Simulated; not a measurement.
V: competing structures

Method: DFT PBE, scalar-relativistic, plane waves, PAW. Settings: cutoff 420 eV, Γ-centred meshes no coarser than 0.19 Å⁻¹ for metals and 0.3 Å⁻¹ for insulators (2π included), Gaussian smearing.

Temperature and zero-point effects are left out. Larger cells and other orderings weren't all tried, so the list isn't exhaustive. For metals, differences of a few meV/atom aren't resolved. No run with spin kept a moment.

| # | started from | space group | atoms | V (Å³/atom) | ΔE (meV/atom) | gap on mesh (eV) |
| --- | --- | --- | --- | --- | --- | --- |
| 1 | database cell | Im-3m (No. 229) | 1 | 13.5 | 0 | 0.00 |
| 2 | beta-tungsten (A15) type | Pm-3n (No. 223) | 8 | 13.7 | 48 | 0.00 |
| 3 | indium (bct) type | I4/mmm (No. 139) | 1 | 13.6 | 93 | 0.00 |
| 4 | omega type | P6/mmm (No. 191) | 3 | 13.7 | 131 | 0.00 |
| 5 | dhcp type | P6_3/mmc (No. 194) | 4 | 13.9 | 237 | 0.00 |
| 6 | database cell | Fm-3m (No. 225) | 1 | 13.9 | 244 | 0.00 |
| 7 | alpha-mercury type | R-3m (No. 166) | 1 | 13.8 | 244 | 0.00 |
| 8 | samarium (9R) type | R-3m (No. 166) | 3 | 13.8 | 245 | 0.00 |
| 9 | hcp type | P6_3/mmc (No. 194) | 2 | 13.8 | 254 | 0.00 |
| 10 | alpha-gallium type, changed | Fmmm (No. 69) | 2 | 13.9 | 260 | 0.00 |
| 11 | a random cell | I4_1/amd (No. 141) | 4 | 14.0 | 387 | 0.00 |
| 12 | lonsdaleite type, changed | P6_3/mmc (No. 194) | 4 | 14.0 | 407 | 0.00 |
| 13 | sites of a reported O cell | R-3m (No. 166) | 2 | 14.0 | 413 | 0.00 |
| 14 | beta-tin type | I4_1/amd (No. 141) | 2 | 14.0 | 472 | 0.00 |
| 15 | simple hexagonal type | P6/mmm (No. 191) | 1 | 14.2 | 475 | 0.00 |
| 16 | sites of a reported K cell, changed | P4/mmm (No. 123) | 5 | 15.3 | 829 | 0.00 |
| 17 | a random cell | P4/mmm (No. 123) | 3 | 15.6 | 834 | 0.00 |
| 18 | simple cubic type | Pm-3m (No. 221) | 1 | 14.7 | 845 | 0.00 |
| 19 | alpha-boron type, changed | R-3m (No. 166) | 12 | 16.0 | 904 | 0.00 |
| 20 | graphite type, changed | P6_3/mmc (No. 194) | 4 | 15.9 | 1132 | 0.00 |
| 21 | sites of a reported Si cell, changed | Ia-3d (No. 230) | 8 | 15.5 | 1398 | 0.00 |
| 22 | diamond type | Fd-3m (No. 227) | 2 | 18.6 | 2399 | 0.00 |

The lowest structure: Space group Im-3m (No. 229), cubic, a = 2.997 Å. V is coordinated by 8 V at 2.60 Å and 6 V at 3.00 Å.

```xyz
1
Lattice="-1.4985 1.4985 1.4985 1.4985 -1.4985 1.4985 1.4985 1.4985 -1.4985" Properties=species:S:1:pos:R:3 pbc="T T T"
V     0.0000    0.0000    0.0000
```

The second: Space group Pm-3n (No. 223), cubic, a = 4.788 Å. V on Wyckoff site a (2 atoms of the primitive cell) has 12 V at 2.68 Å; V on Wyckoff site c (6 atoms of the primitive cell) has 2 V at 2.39 Å, 4 V at 2.68 Å and 8 V at 2.93 Å.

Run times: 44 of the runs behind this (PBE cell relaxation) took 2.4 s to 5.8 min of wall time each (median 54 s), on 1 to 8 threads of various Arm Neoverse and Intel Xeon processors (where recorded). Some hosts were shared, and the program was a development build.
